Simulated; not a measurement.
# Two inputs for BeS with fluorine replacing S

This input was run with an electronic-structure code:

```yaml
crystal:
  lattice:
    - [0.0, 7.3054549467, 7.3054549467]
    - [7.3054549467, 0.0, 7.3054549467]
    - [7.3054549467, 7.3054549467, 0.0]
  atoms:
    - { symbol: Be, position: [0.0, 0.0, 0.0] }
    - { symbol: Be, position: [0.0, 0.0, 0.3333333333] }
    - { symbol: Be, position: [0.0, 0.0, 0.6666666667] }
    - { symbol: Be, position: [0.0, 0.3333333333, 0.0] }
    - { symbol: Be, position: [0.0, 0.3333333333, 0.3333333333] }
    - { symbol: Be, position: [0.0, 0.3333333333, 0.6666666667] }
    - { symbol: Be, position: [0.0, 0.6666666667, 0.0] }
    - { symbol: Be, position: [0.0, 0.6666666667, 0.3333333333] }
    - { symbol: Be, position: [0.0, 0.6666666667, 0.6666666667] }
    - { symbol: Be, position: [0.3333333333, 0.0, 0.0] }
    - { symbol: Be, position: [0.3333333333, 0.0, 0.3333333333] }
    - { symbol: Be, position: [0.3333333333, 0.0, 0.6666666667] }
    - { symbol: Be, position: [0.3333333333, 0.3333333333, 0.0] }
    - { symbol: Be, position: [0.3333333333, 0.3333333333, 0.3333333333] }
    - { symbol: Be, position: [0.3333333333, 0.3333333333, 0.6666666667] }
    - { symbol: Be, position: [0.3333333333, 0.6666666667, 0.0] }
    - { symbol: Be, position: [0.3333333333, 0.6666666667, 0.3333333333] }
    - { symbol: Be, position: [0.3333333333, 0.6666666667, 0.6666666667] }
    - { symbol: Be, position: [0.6666666667, 0.0, 0.0] }
    - { symbol: Be, position: [0.6666666667, 0.0, 0.3333333333] }
    - { symbol: Be, position: [0.6666666667, 0.0, 0.6666666667] }
    - { symbol: Be, position: [0.6666666667, 0.3333333333, 0.0] }
    - { symbol: Be, position: [0.6666666667, 0.3333333333, 0.3333333333] }
    - { symbol: Be, position: [0.6666666667, 0.3333333333, 0.6666666667] }
    - { symbol: Be, position: [0.6666666667, 0.6666666667, 0.0] }
    - { symbol: Be, position: [0.6666666667, 0.6666666667, 0.3333333333] }
    - { symbol: Be, position: [0.6666666667, 0.6666666667, 0.6666666667] }
    - { symbol: F, position: [0.0833333333, 0.0833333333, 0.0833333333] }
    - { symbol: S, position: [0.0833333333, 0.0833333333, 0.4166666667] }
    - { symbol: S, position: [0.0833333333, 0.0833333333, 0.75] }
    - { symbol: S, position: [0.0833333333, 0.4166666667, 0.0833333333] }
    - { symbol: S, position: [0.0833333333, 0.4166666667, 0.4166666667] }
    - { symbol: S, position: [0.0833333333, 0.4166666667, 0.75] }
    - { symbol: S, position: [0.0833333333, 0.75, 0.0833333333] }
    - { symbol: S, position: [0.0833333333, 0.75, 0.4166666667] }
    - { symbol: S, position: [0.0833333333, 0.75, 0.75] }
    - { symbol: S, position: [0.4166666667, 0.0833333333, 0.0833333333] }
    - { symbol: S, position: [0.4166666667, 0.0833333333, 0.4166666667] }
    - { symbol: S, position: [0.4166666667, 0.0833333333, 0.75] }
    - { symbol: S, position: [0.4166666667, 0.4166666667, 0.0833333333] }
    - { symbol: S, position: [0.4166666667, 0.4166666667, 0.4166666667] }
    - { symbol: S, position: [0.4166666667, 0.4166666667, 0.75] }
    - { symbol: S, position: [0.4166666667, 0.75, 0.0833333333] }
    - { symbol: S, position: [0.4166666667, 0.75, 0.4166666667] }
    - { symbol: S, position: [0.4166666667, 0.75, 0.75] }
    - { symbol: S, position: [0.75, 0.0833333333, 0.0833333333] }
    - { symbol: S, position: [0.75, 0.0833333333, 0.4166666667] }
    - { symbol: S, position: [0.75, 0.0833333333, 0.75] }
    - { symbol: S, position: [0.75, 0.4166666667, 0.0833333333] }
    - { symbol: S, position: [0.75, 0.4166666667, 0.4166666667] }
    - { symbol: S, position: [0.75, 0.4166666667, 0.75] }
    - { symbol: S, position: [0.75, 0.75, 0.0833333333] }
    - { symbol: S, position: [0.75, 0.75, 0.4166666667] }
    - { symbol: S, position: [0.75, 0.75, 0.75] }
total_charge: 1
kpoints:
  mp_grid: { grid: [2, 2, 2] }
scf:
  occupations: { method: fermi_dirac, width: 0.01 }
hamiltonian:
  xc: r2scan
  pseudopotentials: { kind: paw }
output:
  forces: true
  stress: true
  populations: true
  efg:
    quadrupole_moments_barn: { Be: 0.05288, S: -0.0694 }
    contact_densities: true
```

It converged. Of its output the block on the nuclei alone is shown, without the SCF iterations, energies, forces and stress (one atom of each set):

```
--- PAW observables at the nuclei: V_zz in 10²¹ V/m², potentials from the cell's mean, atoms counted from 1 ---
  atom   1  Be V_zz =    +0.751700   η = 0.0000   by run symmetry: allowed   C_q = +0.9611 MHz
            electrostatic potential = -238.752087 V   contact ρ = 237.547187 e/Å³
  atom   3  Be V_zz =    -0.055815   η = 0.4207   by run symmetry: allowed   C_q = -0.0714 MHz
            electrostatic potential = -240.016530 V   contact ρ = 237.584790 e/Å³
  atom   5  Be V_zz =    -0.033756   η = 0.7962   by run symmetry: allowed   C_q = -0.0432 MHz
            electrostatic potential = -240.138833 V   contact ρ = 237.591594 e/Å³
  atom  14  Be V_zz =    -0.000000   η = 0.0000   by run symmetry: forbidden   C_q = -0.0000 MHz
            electrostatic potential = -240.254088 V   contact ρ = 237.591681 e/Å³
  atom  18  Be V_zz =    +0.006072   η = 0.0000   by run symmetry: allowed   C_q = +0.0078 MHz
            electrostatic potential = -240.263866 V   contact ρ = 237.589068 e/Å³
  atom  28  F  V_zz =    -0.000000   η = 0.0000   by run symmetry: forbidden
            electrostatic potential = -735.305875 V   contact ρ = 3120.920341 e/Å³
  atom  29  S  V_zz =    +2.069913   η = 0.1943   by run symmetry: allowed   C_q = -3.4735 MHz
            electrostatic potential = -1631.488340 V   contact ρ = 19732.792404 e/Å³
  atom  32  S  V_zz =    -0.352204   η = 0.0000   by run symmetry: allowed   C_q = +0.5910 MHz
            electrostatic potential = -1631.767279 V   contact ρ = 19732.708635 e/Å³
  atom  36  S  V_zz =    -0.390674   η = 0.0000   by run symmetry: allowed   C_q = +0.6556 MHz
            electrostatic potential = -1631.759125 V   contact ρ = 19732.727104 e/Å³
  atom  42  S  V_zz =    -0.168522   η = 0.1404   by run symmetry: allowed   C_q = +0.2828 MHz
            electrostatic potential = -1631.826754 V   contact ρ = 19732.724054 e/Å³
```

**Question.** Can these gradients be trusted, and how do they compare with a run on standard settings?

**Answer.** They agree with the standard run. Against the standard input the change is `hamiltonian.xc`: pbe → r2scan. A site carries the number of its first atom; V_zz in 10²¹ V/m².

```
site  atom  V_zz standard  η standard  V_zz here  η here
 Be1     1           0.79        0.00       0.75    0.00
 Be3     3         -0.058        0.47     -0.056    0.42
 Be5     5         -0.035        0.81     -0.034    0.80
   F    28           0.00           –       0.00       –
 S29    29           2.02        0.22       2.07    0.19
 S32    32          -0.36        0.00      -0.35    0.00
 S36    36          -0.39        0.00      -0.39    0.00
 S42    42          -0.17        0.07      -0.17    0.14
```

The largest change of V_zz is on S29, from 2.02 to 2.07. In per cent, |V_zz| changes by -5 on Be, +3 on S (all sites that start above 0.5). Other sites with |V_zz| of 0.02 or less aren't listed. The cutoff that the program takes moves with it, from 420 to 500 eV. SCF iterations: 7 and 8.

On the reference run: The defect repeats with the cell of 54 atoms, so it feels its images: sites between two images don't show the values beside a lone defect, and zeros or small values of η there can come from the images' arrangement. A uniform background compensates the cell's charge. The neighbours have not yet relaxed around the defect (largest force 0.50 eV/Å), so a real crystal will differ.

Of two timed runs behind this (inputs of 54 atoms), the shorter took 28 s of wall time and the longer 82 s, on one thread of Intel Xeon Platinum 8488C (Sapphire Rapids). Launch command: `dft run input.yaml --threads 1 --pin off --max-ram 3072MiB --backend cpu --events-out ev --progress --plain --runs-dir out`. The hosts were shared, and the program was a development build.
